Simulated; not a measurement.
## Calculated gradients around a point defect for HfO2 with yttrium replacing Hf

Defect: yttrium replacing Hf, cell charge -1, 48 atoms; a supercell of HfO2 (baddeleyite type, P2_1/c) built from an entry of the Crystallography Open Database (COD), with the ions relaxed around the defect (PBE).

```cif
data_structure
_symmetry_space_group_name_H-M 'P 1'
_symmetry_Int_Tables_number 1
_cell_length_a 9.4761
_cell_length_b 8.4981
_cell_length_c 9.4761
_cell_angle_alpha 110.817
_cell_angle_beta 113.644
_cell_angle_gamma 108.209
_cell_volume 553.51
loop_
_atom_site_label
_atom_site_type_symbol
_atom_site_fract_x
_atom_site_fract_y
_atom_site_fract_z
_atom_site_occupancy
Y1 Y 0.12335 0.24405 0.15624 1
Hf2 Hf 0.62379 0.74194 0.15816 1
Hf3 Hf 0.62575 0.24330 0.65980 1
Hf4 Hf 0.12351 0.74192 0.65896 1
Hf5 Hf 0.41573 0.50753 0.63066 1
Hf6 Hf 0.91487 0.00423 0.62877 1
Hf7 Hf 0.91697 0.51015 0.13356 1
Hf8 Hf 0.41907 0.00869 0.13339 1
Hf9 Hf 0.87352 0.75678 0.83948 1
Hf10 Hf 0.37408 0.25730 0.83887 1
Hf11 Hf 0.37532 0.75850 0.34124 1
Hf12 Hf 0.87684 0.25788 0.34097 1
Hf13 Hf 0.58249 0.48966 0.36560 1
Hf14 Hf 0.08212 0.99378 0.36709 1
Hf15 Hf 0.08355 0.49336 0.86845 1
Hf16 Hf 0.58206 0.99329 0.86765 1
O17 O 0.62036 0.46441 0.60339 1
O18 O 0.11996 0.96418 0.60256 1
O19 O 0.12015 0.47814 0.10267 1
O20 O 0.62020 0.96209 0.10140 1
O21 O 0.13888 0.28767 0.41675 1
O22 O 0.63889 0.78572 0.40431 1
O23 O 0.63699 0.28902 0.90471 1
O24 O 0.13971 0.78547 0.90682 1
O25 O 0.39007 0.54806 0.40730 1
O26 O 0.87720 0.03450 0.39505 1
O27 O 0.87842 0.53466 0.89567 1
O28 O 0.37974 0.03681 0.89700 1
O29 O 0.85887 0.70480 0.58559 1
O30 O 0.36258 0.21331 0.59323 1
O31 O 0.36279 0.71374 0.09366 1
O32 O 0.85234 0.21794 0.09354 1
O33 O 0.35140 0.20597 0.21622 1
O34 O 0.83809 0.70400 0.21181 1
O35 O 0.84018 0.20489 0.70917 1
O36 O 0.33904 0.70570 0.70941 1
O37 O 0.50159 0.54418 0.88300 1
O38 O 0.99775 0.02862 0.86941 1
O39 O 0.00816 0.54646 0.38615 1
O40 O 0.50668 0.04413 0.38540 1
O41 O 0.66119 0.79672 0.79522 1
O42 O 0.15991 0.29449 0.79141 1
O43 O 0.16354 0.79959 0.30003 1
O44 O 0.66365 0.29498 0.29022 1
O45 O 0.49402 0.45344 0.11371 1
O46 O 0.99003 0.94124 0.11303 1
O47 O 0.99545 0.45530 0.61553 1
O48 O 0.49916 0.95738 0.61774 1
```

Atom numbers follow the list; atoms alike are taken as one site, whose name carries the number of the first.

The defect sits at fractional position (0.1233, 0.2441, 0.1562).

Level of theory: DFT, PBE, plane waves and PAW (field gradients read without the response of the frozen cores, which leaves them typically 4 to 6 % off), scalar-relativistic, 420 eV cutoff, Γ-centred 3×4×3 k-points, Fermi–Dirac smearing 0.01 eV, cell charge -1.

V_zz is the principal component of the electric field gradient with the largest magnitude, η = (V_xx − V_yy)/V_zz and C_Q = eQV_zz/h.

Moments used: Q(17O) = -25.58 mb; Q(177Hf) = 3365 mb. A dash for C_Q marks nuclei without such a moment.

(1) What gradients do the nuclei at and around the defect feel?

## Answers

(1) The run is not spin-polarised.

```
site  atoms alike  distance (Å)  V_zz (10²¹ V/m²)     η  C_Q (MHz)
   Y            1          0.00              5.58  0.27          –
 O38            1          2.16             -1.76  0.94       1.09
 O33            1          2.16              1.02  0.67     -0.629
 O19            1          2.23             -2.09  0.55       1.29
 O46            1          2.28              1.88  0.66      -1.16
 O21            1          2.30             -1.68  0.43       1.04
 Hf9            1          3.33             12.48  0.43       1015
 Hf2            1          5.27             12.99  0.37       1057
 O37            1          5.36             -1.53  0.79      0.948
```

The nearest sites are listed, then the nearest (where missing) and the farthest of each element: 9 of 48 sites, with |V_zz| up to 15.76 on the others.

In the pure host the sites of Hf and O aren't cubic and carry a gradient already, which isn't given here, so their values aren't the defect's effect alone.

The impurity has 7 O at 2.16–2.33 Å.

The defect repeats with the cell of 48 atoms, so it feels its images. Hf2 and O37 lie about as near to a second image as to the first, so V_zz and η there (zeros too) aren't those beside a lone defect. A uniform background compensates the cell's charge. Without spin–orbit coupling the gradients at and beside Hf can be off by some per cent, at some sites by more. The cell keeps the host's lattice, and with the defect in it the PBE pressure is 6 GPa (in a charged cell this depends on the convention for the mean potential). Where η is near 1 the sign of V_zz means little.

The relaxation (6 steps) took 6.9 min of wall time (27 min of CPU time) and 6.5 GiB at its peak, on 4 threads of Intel Xeon 6975P-C (Granite Rapids) (x86_64; 16 cores open to the job, memory cap 8.0 GiB, no GPU), a shared host with a load of 0.4 a core.
